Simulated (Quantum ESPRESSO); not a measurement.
## InTe under changes of volume

One of the cells (29.218 Å³/atom); the others are scaled copies at fixed shape and fractional positions:

```
CELL_PARAMETERS angstrom
0.00000 3.08000 3.08000
3.08000 0.00000 3.08000
3.08000 3.08000 0.00000
ATOMIC_POSITIONS crystal
Te 0.50000 0.50000 0.50000
In 0.00000 0.00000 0.00000
```

| Quantity | Value |
| --- | --- |
| Program | Quantum ESPRESSO 7.5 |
| Functional | PBE |
| Dispersion | D3(BJ) |
| Potentials or basis | PseudoDojo 0.4.1 SR PBE standard |
| Cutoff | 1088 eV |
| Density cutoff | 4354 eV |
| k mesh | 8 × 8 × 8 |
| Occupations | fermi-dirac, width 0.05 eV |
| Spin | no spin polarisation |

```tsv
volume (Å³/atom)	energy over the lowest point (meV/atom)	pressure (GPa)
27.465	31.38	4.6
28.049	17.02	3.3
28.634	7.37	2.1
29.218	1.86	1.0
29.802	0.00	0.0
30.387	1.40	-0.8
30.971	?	?
```

What does the run at 30.971 Å³/atom give?

Energy over the lowest point 5.71 meV/atom; pressure -1.6 GPa.

Worked out: A Birch-Murnaghan fit of order 3 (a polynomial in V^(-2/3)) to the other rows has its minimum at 29.83 Å³/atom with B0 = V·E''(V) = 45 GPa and B' = 5.4. It gives 5.64 meV/atom at 30.971 Å³/atom, against the run's 5.71, and -dE/dV = -1.5 GPa, against -1.6.

Energies are extrapolated to zero smearing.

Caveats: pairwise dispersion overbinds metals, which lowers pressure and volume.

Time and hardware: 7 timed runs behind this (PBE+D3(BJ) single point; inputs of 2 atoms) took 42 to 46 s of wall time each (median 45 s), on one thread of Arm Neoverse V1. Launch command: `OMP_NUM_THREADS=1 pw.x -in pw.in > pw.out`. The hosts were shared with other jobs.
